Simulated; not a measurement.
# AlGaAs2: an axial (c/a) deformation path

An exercise on one series of results from a longer session: the logs are not shown, and one member is left open.

Program: an electronic-structure code. Level of theory: DFT PBEsol, scalar-relativistic, plane waves, PAW. These are calculated values, not measurements.

### Starting point

It takes space group R3m (No. 160, trigonal). The conventional cell has a = 4.011 Å, b = 4.011 Å, c = 19.638 Å, α = 90.00°, β = 90.00°, γ = 120.00°. Al (site symmetry 3m) has 4 As at 2.45 to 2.46 Å as nearest neighbours. Ga (site symmetry 3m) has 4 As at 2.46 Å as nearest neighbours. As (site symmetry 3m) is surrounded by 1 Al at 2.46 Å and 3 Ga at 2.46 Å. As (site symmetry 3m) is surrounded by 3 Al at 2.45 Å and 1 Ga at 2.46 Å.

Coordinates:

```cif
data_structure
_symmetry_space_group_name_H-M 'R3m:H'
_symmetry_Int_Tables_number 160
_cell_length_a 4.0113
_cell_length_b 4.0113
_cell_length_c 19.6376
_cell_angle_alpha 90.000
_cell_angle_beta 90.000
_cell_angle_gamma 120.000
_cell_volume 273.65
loop_
_atom_site_label
_atom_site_type_symbol
_atom_site_symmetry_multiplicity
_atom_site_Wyckoff_symbol
_atom_site_fract_x
_atom_site_fract_y
_atom_site_fract_z
_atom_site_occupancy
Al1 Al 3 a 0.00000 0.00000 0.00024 1
Ga1 Ga 3 a 0.33333 0.66667 0.16654 1
As1 As 3 a 0.66667 0.33333 0.20849 1
As2 As 3 a 0.33333 0.66667 0.04140 1
```

It goes back to an entry of the Materials Project, which need not be the stable form.

The cell is taken as given, not relaxed at this level.

The first run:

At fixed volume and fractional coordinates, lengths along (0.000, 0.000, 1.000) are scaled against those across it; ρ is that ratio over its starting value.

input.yaml reads:

```yaml
crystal:
  lattice:
    - [2.1173109736, 1.2224300605, 5.8737286245]
    - [-2.1173109736, 1.2224300605, 5.8737286245]
    - [0.0, -2.4448601211, 5.8737286245]
  atoms:
    - { symbol: Al, position: [0.99975888, 0.99975888, 0.99975888] }
    - { symbol: Ga, position: [0.50012895, 0.50012895, 0.50012895] }
    - { symbol: As, position: [0.12484424, 0.12484424, 0.12484424] }
    - { symbol: As, position: [0.62526893, 0.62526893, 0.62526893] }
basis:
  ecutwfc: 420
kpoints:
  mp_grid: { grid: [12, 12, 12] }
hamiltonian:
  xc: pbesol
scf:
  occupations: { method: gaussian, width: 0.05 }
output:
  forces: true
  stress: true
  eigenvalues: true
```

Command:

```sh
dft run input.yaml --threads 1 --pin off --max-ram 2560MiB --backend cpu --events-out ev --progress --plain --runs-dir out
```

Among the steps run: At ρ = 0.850; At ρ = 1.200; Point ρ = 0.920; Point ρ = 1.100; Point ρ = 0.960; Point ρ = 1.050; At ρ = 0.800; ρ = 1.300.

One of the session's tables, all rows but one given; the rest of the session is left out.

The scan, with free energies counted from the undisturbed cell:

| ρ | ΔE (meV/atom) | pressure (GPa) | gap on the mesh (eV) |
| --- | --- | --- | --- |
| 0.800 | 433.1 | 6.4 | 0.10 |
| 0.850 | ? | ? | ? |
| 0.920 | 53.5 | 0.7 | 0.38 |
| 0.960 | 12.4 | 0.1 | 0.61 |
| 1.000 | 0.0 | -0.1 | 0.81 |
| 1.050 | 15.8 | 0.1 | 0.81 |
| 1.100 | 58.4 | 0.8 | 0.63 |
| 1.200 | 198.4 | 3.2 | 0.00 |
| 1.300 | 381.3 | 6.1 | 0.00 |

**Question.** Estimate the row for ρ = 0.850.

Worked estimate for «ΔE (meV/atom)». A straight line through the neighbours (0.800, 433.1) and (0.920, 53.5) gives 433.1 + (53.5 − 433.1) × (0.850 − 0.800) / (0.920 − 0.800) = 274.9; a parabola fitted to 3 rows on both sides gives 228.2.

**Answer.** ΔE (meV/atom): 217.7; pressure (GPa): 3.2; gap on the mesh (eV): 0.10. In «ΔE (meV/atom)» the line misses by +57.2 and the parabola by +10.5.

Where the gap reads zero, the mesh chosen for the insulator is on the coarse side.

Run times: 8 of the runs behind this (PBEsol single point; inputs of 4 atoms) needed 27 to 30 s of wall time each (median 28 s), on one thread of Intel Xeon Platinum 8488C (Sapphire Rapids). The hosts were shared with other jobs. The program was a development build.
